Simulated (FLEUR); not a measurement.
Runs of FLEUR MaX-R8.1 (later development tree) on LaBi. The structure is cubic, space group Fm-3m (No. 225). The conventional cell has a = 6.565 Å, b = 6.565 Å, c = 6.565 Å, α = 90.00°, β = 90.00°, γ = 90.00°. Bi (site symmetry m-3m) is surrounded by 6 La at 3.28 Å. La (site symmetry m-3m) is surrounded by 6 Bi at 3.28 Å. 

```csv
task,level,cell,max iterations,mixing factor,mixer,mixer history,density convergence,gap on the mesh (eV),V0 of scaled cells (Å³/atom),B0 (GPa)
single point,PBE,"atoms moved at random, drawn with an rms of 0.05 Å",60,0.05,Anderson,15,1e-05 me/bohr^3,none,-,-
single point,PBE,as given,60,0.05,Anderson,15,1e-05 me/bohr^3,none,-,-
equation of state,PBE,as given,-,-,-,-,-,-,36.98,47
equation of state,AM05,as given,-,-,-,-,-,-,35.48,(a)
```

Alike in all rows: potentials or basis all-electron, FLAPW; no spin polarisation; k mesh 7 × 7 × 7; smearing fermi-dirac 0.05 eV; kmax 4.1 1/bohr.

Task: Fill in the values left out.

Result: (a) 50.

Caveats: spin-orbit coupling is left out, which moves the levels of the heavy elements.

A k mesh can miss the band edges, and the runs leave out spin-orbit coupling on Bi, La.

A gap of «none» marks a metal or a gap under the smearing width.

Cost: of two of the runs behind this (PBE single point; inputs of 2 atoms), the shorter needed 75 s of wall time and the longer 31 min, on one thread of Arm Neoverse V1. Launch command: `inpgen -f crystal.txt -profile fastHighL; fleur_MPI`. The hosts were shared with other jobs.
